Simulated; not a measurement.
**NbB: energies, forces and stress near the listed structure**

Aim: see how energy, forces, stress and gap of NbB answer to moves of single atoms, further strains and shifts, distortions that keep the symmetry. Nothing is relaxed unless a step says so.

Program: an electronic-structure code. Level of theory: DFT PBE, scalar-relativistic, plane waves, PAW. These are calculated values, not measurements.

1 further run of the same task is left out (set aside as unsound or not needed).

## 1. The starting structure

Symmetry: Cmcm, No. 63, orthorhombic system. The conventional cell has a = 3.298 Å, b = 8.724 Å, c = 3.166 Å, α = 90.00°, β = 90.00°, γ = 90.00°. Around Nb (site symmetry m2m) lie 7 B at 2.41 to 2.60 Å. B (site symmetry m2m) is surrounded by 2 B at 1.86 Å and 7 Nb at 2.41 to 2.60 Å.

Coordinates:

```cif
data_structure
_symmetry_space_group_name_H-M 'Cmcm'
_symmetry_Int_Tables_number 63
_cell_length_a 3.2980
_cell_length_b 8.7240
_cell_length_c 3.1660
_cell_angle_alpha 90.000
_cell_angle_beta 90.000
_cell_angle_gamma 90.000
_cell_volume 91.09
loop_
_atom_site_label
_atom_site_type_symbol
_atom_site_symmetry_multiplicity
_atom_site_Wyckoff_symbol
_atom_site_fract_x
_atom_site_fract_y
_atom_site_fract_z
_atom_site_occupancy
Nb1 Nb 4 c 0.00000 0.14600 0.25000 1
B1 B 4 c 0.00000 0.44400 0.25000 1
```

The structure comes from the Crystallography Open Database.

## 2. A change within a subgroup

Against the listed cell: strain xx, yy, zz, yz, xz, xy = +5.8, -0.3, -0.1, +0.0, +0.0, +0.0 %; atoms moved by 0.10 Å root mean square, at most 0.12 Å.

File input.yaml:

```yaml
crystal:
  lattice:
    - [1.74454306, -4.34743092, 0.0]
    - [1.74454306, 4.34743092, 0.0]
    - [0.0, 0.0, 3.16353052]
  atoms:
    - { symbol: Nb, position: [0.8517408654, 0.1482591346, 0.7733503071] }
    - { symbol: Nb, position: [0.1482591346, 0.8517408654, 0.2733503071] }
    - { symbol: B, position: [0.5666800383, 0.4333199617, 0.7266496929] }
    - { symbol: B, position: [0.4333199617, 0.5666800383, 0.2266496929] }
basis:
  ecutwfc: 420
kpoints:
  mp_grid: { grid: [14, 14, 14] }
hamiltonian:
  xc: pbe
scf:
  occupations: { method: gaussian, width: 0.1 }
output:
  forces: true
  stress: true
  eigenvalues: true
  populations: true
```

Started as:

```bash
> dft run input.yaml --threads 1 --pin off --max-ram 1331MiB --backend cpu --events-out ev --progress --plain --runs-dir out
```

What it wrote, cut to the lines that bear on the results:

```text
Warning: RAYON_NUM_THREADS=1 ignored (pool sized by the plan → 1); use --threads N
[...]
Pseudopotentials: kind: paw
Pseudopotential: Nb, paw, valence charge 13, recommended cutoff 420 eV (normal), Nb.paw
Pseudopotential: B, paw, valence charge 3, recommended cutoff 420 eV (normal), B.paw
Functional definition: PBE
[...]
Crystal: 4 atoms, lattice volume = 47.986 Å³
Basis set: ecut = 420 eV, 953 PW (Γ), exchange–correlation on 64×64×48 points (8 copies of the dense FFT grid, shifted against one another)
Bands: 20, of which v1, the nominal top of the filled ones, is band 16 counted from 1 (15 counted from 0)
Symmetry: 4 space group operations
Space group: Cmc21 (ITA 36), of the structure as read, at distance tolerance 3.6e-5 Å
k-points: 456 of 2744 (time reversal used)
[...]
SCF iter   1: F=—  HF=-9419.183371 eV  |F-HF|=—  |Δ(HF+E_count)|=         —  Δρ=3.15e-3  dr2=4.79e-3  ethr=1.77e-3  ⟨swp⟩=5.3  Hψ=38351  notcnv=0
[...]
SCF iter   6: F=-9419.182493 eV  HF=-9419.182493 eV  |F-HF|=4.46e-10  |Δ(HF+E_count)|=   6.20e-9  Δρ=1.79e-6  dr2=1.52e-9  ethr=1.55e-10  ⟨swp⟩=2.1  Hψ=31004  notcnv=0
[...]
SCF converged after 6 iterations
Free energy (F): -9419.182493 eV
[...]
E sigma→0 (E₀):  -9419.180206 eV
Entropy (-TS):   -0.004574 eV (-1.143 meV/atom)
Fermi energy:    16.793826 eV
[...]
--- Forces (eV/Å), atoms counted from 1 ---
  atom   1  Nb     0.00000000    -0.84910548    -1.00671044
  atom   2  Nb     0.00000000     0.84910548    -1.00671044
  atom   3  B      0.00000000     0.91118568     1.00670494
  atom   4  B      0.00000000    -0.91118568     1.00670494
[...]
--- Stress (GPa, compression-positive) ---
      -20.143645       0.000000       0.000000
        0.000000      -4.171827       0.000000
        0.000000       0.000000      -3.207026
  P = ⅓ Tr σ = -9.1742 GPa (-91.742 kbar)
--- Band table (eV; the first three rows and the last of 456) ---
  k-point 0: bands = ["-38.1396", "-37.9311", "-14.5406", "-14.2926", "-14.1220", "-13.9774", "-13.7331", "-13.7100", "5.6163", "10.2206", "13.3102", "13.5882", "14.0025", "15.0947", "16.0747", "16.6854", "17.4694", "17.8651", "18.9199", "18.9496"]
[...]
--- Löwdin populations: 4 sites ---
  site symbol       q [e]
     0     Nb     12.4993
     1     Nb     12.4993
     2      B      3.4560
     3      B      3.4560
  spilling = 0.002794 (of n_electrons = 32.000000)
```

Wall time 58 s (1 thread of an Arm CPU, shared host); peak memory 0.65 GiB.

Per atom:

```csv
atom,Löwdin electrons
Nb1,12.50
Nb2,12.50
B3,3.46
B4,3.46
```

## 3. One atom moved

The change: atom 2 (Nb) moved by 0.23 Å.

File input.yaml:

```yaml
crystal:
  lattice:
    - [1.649, -4.362, 0.0]
    - [1.649, 4.362, 0.0]
    - [0.0, 0.0, 3.166]
  atoms:
    - { symbol: Nb, position: [0.854, 0.146, 0.75] }
    - { symbol: Nb, position: [0.2142231656, 0.9222231656, 0.25] }
    - { symbol: B, position: [0.556, 0.444, 0.75] }
    - { symbol: B, position: [0.444, 0.556, 0.25] }
basis:
  ecutwfc: 420
kpoints:
  mp_grid: { grid: [12, 12, 12] }
hamiltonian:
  xc: pbe
scf:
  occupations: { method: gaussian, width: 0.1 }
output:
  forces: true
  stress: true
  eigenvalues: true
```

Started as:

```bash
> dft run input.yaml --threads 1 --pin off --max-ram 1331MiB --backend cpu --events-out ev --progress --plain --runs-dir out
```

What it wrote, cut to the lines that bear on the results:

```text
Warning: RAYON_NUM_THREADS=1 ignored (pool sized by the plan → 1); use --threads N
[...]
[... 4 set-up lines as earlier in the session ...]
[...]
Crystal: 4 atoms, lattice volume = 45.546 Å³
Basis set: ecut = 420 eV, 905 PW (Γ), exchange–correlation on 64×64×48 points (8 copies of the dense FFT grid, shifted against one another)
Bands: 20, of which v1, the nominal top of the filled ones, is band 16 counted from 1 (15 counted from 0)
Symmetry: 2 space group operations
Space group: Pm (ITA 6), of the structure as read, at distance tolerance 3.6e-5 Å
k-points: 518 of 1728 (time reversal used)
[...]
SCF iter   1: F=—  HF=-9419.213151 eV  |F-HF|=—  |Δ(HF+E_count)|=         —  Δρ=3.33e-3  dr2=4.83e-3  ethr=1.77e-3  ⟨swp⟩=5.3  Hψ=45849  notcnv=0
[...]
SCF converged after 6 iterations
Free energy (F): -9419.211956 eV
[...]
E sigma→0 (E₀):  -9419.209780 eV
Entropy (-TS):   -0.004352 eV (-1.088 meV/atom)
Fermi energy:    17.826024 eV
[...]
--- Forces (eV/Å), atoms counted from 1 ---
  atom   1  Nb     0.89207426    -0.22040081     0.00000000
  atom   2  Nb    -3.42895211    -0.30783556     0.00000000
  atom   3  B      1.61117931     0.10787359     0.00000000
  atom   4  B      0.92571754     0.42034256     0.00000000
[...]
--- Stress (GPa, compression-positive) ---
        6.184230       4.384615       0.000000
        4.384616       6.436724       0.000000
        0.000000       0.000000       4.606694
  P = ⅓ Tr σ = 5.7425 GPa (57.425 kbar)
--- Band table (eV; the first three rows and the last of 518) ---
  k-point 0: bands = ["-37.0416", "-36.7868", "-13.6090", "-13.0801", "-13.0712", "-12.8838", "-12.5827", "-12.5474", "6.2402", "11.0171", "13.7859", "14.6475", "14.8583", "15.0586", "16.6373", "18.1125", "18.5475", "19.6095", "19.9554", "20.2804"]
[...]
```

Wall time 46 s (1 thread of an Arm CPU, shared host); peak memory 0.7 GiB.

## 4. A change within a subgroup

Against the listed cell: strain xx, yy, zz, yz, xz, xy = +2.4, +4.5, +6.3, +0.0, +0.0, -1.6 %; atoms moved by 0.10 Å root mean square, at most 0.11 Å.

File input.yaml:

```yaml
crystal:
  lattice:
    - [1.76028143, -4.58628845, 0.0]
    - [1.61677163, 4.53203635, 0.0]
    - [0.0, 0.0, 3.36463484]
  atoms:
    - { symbol: Nb, position: [0.871392803, 0.1448745066, 0.7269841032] }
    - { symbol: Nb, position: [0.128607197, 0.8551254934, 0.2269841032] }
    - { symbol: B, position: [0.5663265248, 0.4445638861, 0.7730158968] }
    - { symbol: B, position: [0.4336734752, 0.5554361139, 0.2730158968] }
basis:
  ecutwfc: 420
kpoints:
  mp_grid: { grid: [12, 12, 12] }
hamiltonian:
  xc: pbe
scf:
  occupations: { method: gaussian, width: 0.1 }
output:
  forces: true
  stress: true
  eigenvalues: true
```

Started as:

```bash
> dft run input.yaml --threads 1 --pin off --max-ram 1331MiB --backend cpu --events-out ev --progress --plain --runs-dir out
```

What it wrote, cut to the lines that bear on the results:

```text
Warning: RAYON_NUM_THREADS=1 ignored (pool sized by the plan → 1); use --threads N
[...]
[... 4 set-up lines as earlier in the session ...]
[...]
Crystal: 4 atoms, lattice volume = 51.791 Å³
Basis set: ecut = 420 eV, 1003 PW (Γ), exchange–correlation on 72×72×48 points (8 copies of the dense FFT grid, shifted against one another)
Bands: 20, of which v1, the nominal top of the filled ones, is band 16 counted from 1 (15 counted from 0)
[... 1 set-up line as earlier in the session ...]
Space group: P21 (ITA 4), of the structure as read, at distance tolerance 3.7e-5 Å
k-points: 518 of 1728 (time reversal used)
[...]
SCF converged after 6 iterations
Free energy (F): -9418.833376 eV
[...]
E sigma→0 (E₀):  -9418.830957 eV
Entropy (-TS):   -0.004838 eV (-1.210 meV/atom)
Fermi energy:    15.389280 eV
[...]
--- Forces (eV/Å), atoms counted from 1 ---
  atom   1  Nb    -0.16025535     0.96381455     0.80632584
  atom   2  Nb     0.16025535    -0.96381455     0.80632584
  atom   3  B     -0.31703952     0.30632921    -0.80632372
  atom   4  B      0.31703952    -0.30632921    -0.80632372
[...]
--- Stress (GPa, compression-positive) ---
      -16.929617       4.515671      -0.000000
        4.515671     -21.249846      -0.000000
       -0.000000      -0.000000     -26.575099
  P = ⅓ Tr σ = -21.5849 GPa (-215.849 kbar)
--- Band table (eV; the first three rows and the last of 518) ---
  k-point 0: bands = ["-39.6872", "-39.5597", "-16.0495", "-15.7285", "-15.6491", "-15.5803", "-15.4232", "-15.3647", "4.5237", "9.0897", "12.0516", "12.5432", "12.6313", "12.9506", "14.3160", "15.7874", "15.9651", "16.8158", "16.8775", "17.3535"]
[...]
```

Run time: 51 s. Hardware: 1 thread of an Arm CPU, shared host; peak memory 0.74 GiB.

## 5. A change within the space group

The change: strain xx, yy, zz, yz, xz, xy = +4.9, +3.4, +3.3, +0.0, +0.0, +0.0 %; atoms moved by 0.06 Å root mean square, at most 0.07 Å.

File input.yaml:

```yaml
crystal:
  lattice:
    - [1.72938875, -4.5118347, 0.0]
    - [1.72938875, 4.5118347, 0.0]
    - [0.0, 0.0, 3.27092124]
  atoms:
    - { symbol: Nb, position: [0.8597357648, 0.1402642352, 0.75] }
    - { symbol: Nb, position: [0.1402642352, 0.8597357648, 0.25] }
    - { symbol: B, position: [0.5638551378, 0.4361448622, 0.75] }
    - { symbol: B, position: [0.4361448622, 0.5638551378, 0.25] }
basis:
  ecutwfc: 420
kpoints:
  mp_grid: { grid: [14, 14, 14] }
hamiltonian:
  xc: pbe
scf:
  occupations: { method: gaussian, width: 0.1 }
output:
  forces: true
  stress: true
  eigenvalues: true
```

Started as:

```bash
> dft run input.yaml --threads 1 --pin off --max-ram 1331MiB --backend cpu --events-out ev --progress --plain --runs-dir out
```

What it wrote, cut to the lines that bear on the results:

```text
Warning: RAYON_NUM_THREADS=1 ignored (pool sized by the plan → 1); use --threads N
[...]
[... 4 set-up lines as earlier in the session ...]
[...]
Crystal: 4 atoms, lattice volume = 51.044 Å³
Basis set: ecut = 420 eV, 1001 PW (Γ), exchange–correlation on 72×72×48 points (8 copies of the dense FFT grid, shifted against one another)
Bands: 20, of which v1, the nominal top of the filled ones, is band 16 counted from 1 (15 counted from 0)
Symmetry: 8 space group operations
Space group: Cmcm (ITA 63), of the structure as read, at distance tolerance 3.7e-5 Å
k-points: 456 of 2744
[...]
SCF iter   1: F=—  HF=-9419.147488 eV  |F-HF|=—  |Δ(HF+E_count)|=         —  Δρ=2.23e-3  dr2=1.17e-3  ethr=1.77e-3  ⟨swp⟩=5.3  Hψ=38049  notcnv=0
[...]
SCF converged after 6 iterations
Free energy (F): -9419.147725 eV
[...]
E sigma→0 (E₀):  -9419.144905 eV
Entropy (-TS):   -0.005640 eV (-1.410 meV/atom)
Fermi energy:    15.671252 eV
[...]
--- Forces (eV/Å), atoms counted from 1 ---
  atom   1  Nb     0.00000000     0.54599238     0.00000000
  atom   2  Nb     0.00000000    -0.54599238     0.00000000
  atom   3  B      0.00000000     0.48898077     0.00000000
  atom   4  B      0.00000000    -0.48898077     0.00000000
[...]
--- Stress (GPa, compression-positive) ---
      -24.369502       0.000000       0.000000
        0.000000     -21.365152       0.000000
        0.000000       0.000000     -20.056857
  P = ⅓ Tr σ = -21.9305 GPa (-219.305 kbar)
--- Band table (eV; the first three rows and the last of 456) ---
  k-point 0: bands = ["-39.4125", "-39.2718", "-15.7716", "-15.4390", "-15.3996", "-15.3075", "-15.0908", "-15.0666", "4.7186", "9.3027", "12.7077", "12.7455", "12.7709", "13.3325", "14.7814", "15.7826", "16.2665", "16.9747", "17.5602", "17.5820"]
[...]
```

Run time: 24 s. Hardware: 1 thread of an Arm CPU, shared host; peak memory 0.61 GiB.

## 6. A change within the space group

What differs from the listed cell: strain xx, yy, zz, yz, xz, xy = -1.7, -0.7, +1.8, +0.0, +0.0, +0.0 %; atoms moved by 0.25 Å root mean square, at most 0.29 Å.

File input.yaml:

```yaml
crystal:
  lattice:
    - [1.62052177, -4.33185858, 0.0]
    - [1.62052177, 4.33185858, 0.0]
    - [0.0, 0.0, 3.22270306]
  atoms:
    - { symbol: Nb, position: [0.886819718, 0.113180282, 0.75] }
    - { symbol: Nb, position: [0.113180282, 0.886819718, 0.25] }
    - { symbol: B, position: [0.5322246933, 0.4677753067, 0.75] }
    - { symbol: B, position: [0.4677753067, 0.5322246933, 0.25] }
basis:
  ecutwfc: 420
kpoints:
  mp_grid: { grid: [14, 14, 14] }
hamiltonian:
  xc: pbe
scf:
  occupations: { method: gaussian, width: 0.1 }
output:
  forces: true
  stress: true
  eigenvalues: true
  populations: true
```

Started as:

```bash
> dft run input.yaml --threads 1 --pin off --max-ram 1331MiB --backend cpu --events-out ev --progress --plain --runs-dir out
```

What it wrote, cut to the lines that bear on the results:

```text
Warning: RAYON_NUM_THREADS=1 ignored (pool sized by the plan → 1); use --threads N
[...]
[... 4 set-up lines as earlier in the session ...]
[...]
Crystal: 4 atoms, lattice volume = 45.246 Å³
Basis set: ecut = 420 eV, 897 PW (Γ), exchange–correlation on 64×64×48 points (8 copies of the dense FFT grid, shifted against one another)
Bands: 20, of which v1, the nominal top of the filled ones, is band 16 counted from 1 (15 counted from 0)
[... 1 set-up line as earlier in the session ...]
Space group: Cmcm (ITA 63), of the structure as read, at distance tolerance 3.6e-5 Å
k-points: 456 of 2744
[...]
SCF iter   1: F=—  HF=-9415.886137 eV  |F-HF|=—  |Δ(HF+E_count)|=         —  Δρ=6.12e-3  dr2=2.95e-2  ethr=1.77e-3  ⟨swp⟩=5.8  Hψ=43783  notcnv=0
[...]
Entropy (-TS):   -0.007036 eV (-1.759 meV/atom)
Fermi energy:    17.593894 eV
[...]
--- Forces (eV/Å), atoms counted from 1 ---
  atom   1  Nb     0.00000000    10.03882292     0.00000000
  atom   2  Nb    -0.00000000   -10.03882292    -0.00000000
  atom   3  B      0.00000000    -4.73639955     0.00000000
  atom   4  B     -0.00000000     4.73639955    -0.00000000
[...]
--- Stress (GPa, compression-positive) ---
       57.109430      -0.000000      -0.000000
       -0.000000      64.900028       0.000000
       -0.000000       0.000000      16.273421
  P = ⅓ Tr σ = 46.0943 GPa (460.943 kbar)
--- Band table (eV; the first three rows and the last of 456) ---
  k-point 0: bands = ["-37.0212", "-36.5730", "-13.8821", "-13.2950", "-13.1513", "-12.7988", "-12.3494", "-12.2515", "5.9713", "10.8320", "12.5631", "13.2042", "13.6799", "13.8866", "17.6363", "17.6830", "18.3469", "18.5778", "20.4198", "20.4442"]
[...]
--- Löwdin populations: 4 sites ---
  site symbol       q [e]
     0     Nb     12.5653
     1     Nb     12.5653
     2      B      3.3839
     3      B      3.3839
  spilling = 0.003179 (of n_electrons = 32.000000)
```

It took 29 s on 1 thread of an Arm CPU, shared host; peak memory 0.56 GiB.

By site:

```csv
atom,Löwdin electrons
Nb1,12.57
Nb2,12.57
B3,3.38
B4,3.38
```

## 7. Summary of results

```
step                             case  energy (meV/atom)  pressure (GPa)  largest force (eV/Å)  gap on the mesh (eV)
   2       a change within a subgroup               +0.0            -9.2                  1.36                  0.00
   3                   one atom moved              -7.4*             5.7                  3.44                  0.00
   4       a change within a subgroup             +87.3*           -21.6                  1.27                  0.00
   5  a change within the space group               +8.8           -21.9                  0.55                  0.00
   6  a change within the space group             +826.1            46.1                 10.04                  0.00
```

Energies are counted from step 2, with the smearing taken to zero; a star marks another k mesh, which can shift energies by itself, so starred rows don't rank against the others. A gap of 0.00 means none on the mesh at this level.

In words: Among the distorted cells of the listed formula and level the largest force, 10.04 eV/Å, comes in step 6, shared by 2 atoms. The distorted cells of the listed formula and level show no gap on the mesh.
